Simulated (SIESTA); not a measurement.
**MnAu under changes of volume**

One of the cells (16.503 Å³/atom); the others are scaled copies at fixed shape and fractional positions:

```
Au Mn
1.0
     3.20776    0.00000    0.00000
     0.00000    3.20776    0.00000
     0.00000    0.00000    3.20776
Au Mn
1 1
Direct
  0.00000 0.00000 0.00000
  0.50000 0.50000 0.50000
```

The cell comes from a database or a generator and needn't be the stable form of this composition.

| Quantity | Value |
| --- | --- |
| Program | SIESTA 5.4.2 |
| Functional | PBEsol |
| Potentials or basis | PseudoDojo 0.4 standard (PBEsol files) |
| Basis | DZP (energy shift 0.003 Ry; two zetas on semicore shells) |
| Grid cutoff | 800 Ry |
| Energy shift | 0.003 Ry |
| k mesh | 6 × 6 × 6 |
| Occupations | fermi-dirac, width 0.05 eV |
| Spin | collinear spin, ferromagnetic start |
| Starting moments | [0.0, 4.0] μB |

```tsv
volume (Å³/atom)	energy over the lowest point (meV/atom)	pressure (GPa)	moment (μB per cell)
15.513	1.82	2.3	3.91
15.843	0.00	-0.1	4.00
16.173	?	?	?
16.503	8.20	-4.4	4.14
16.834	19.59	-6.7	4.16
17.164	35.67	-8.7	4.18
17.494	55.70	-10.4	4.21
```

Problem. What does the run at 16.173 Å³/atom give?

Solution. Energy over the lowest point 1.87 meV/atom; pressure -2.2 GPa; moment 4.10 μB per cell.

Worked out: A Birch-Murnaghan fit of order 3 (a polynomial in V^(-2/3)) to the other rows has its minimum at 15.85 Å³/atom with B0 = V·E''(V) = 99 GPa (rough, since the energies scatter). It gives 1.90 meV/atom at 16.173 Å³/atom, against the run's 1.87, and -dE/dV = -2.1 GPa, against -2.2. A parabola through the other rows of the moment, of slope 0.193 μB per Å³/atom there, gives 4.07 μB, against the run's 4.10.

Energies are extrapolated to zero smearing.

Caveats: short orbitals over semicore shells can move pressures by several GPa; the basis of atomic orbitals isn't converged, which shifts pressures, moduli and gaps.

Run times: 7 timed runs behind this (PBEsol single point; inputs of 2 atoms) took 58 to 76 s of wall time each (median 66 s), on one thread of Arm Neoverse V2. Launch command of the longest: `siesta MnAu.fdf > MnAu.out 2>&1`. The hosts were shared with other jobs, which can slow a run.
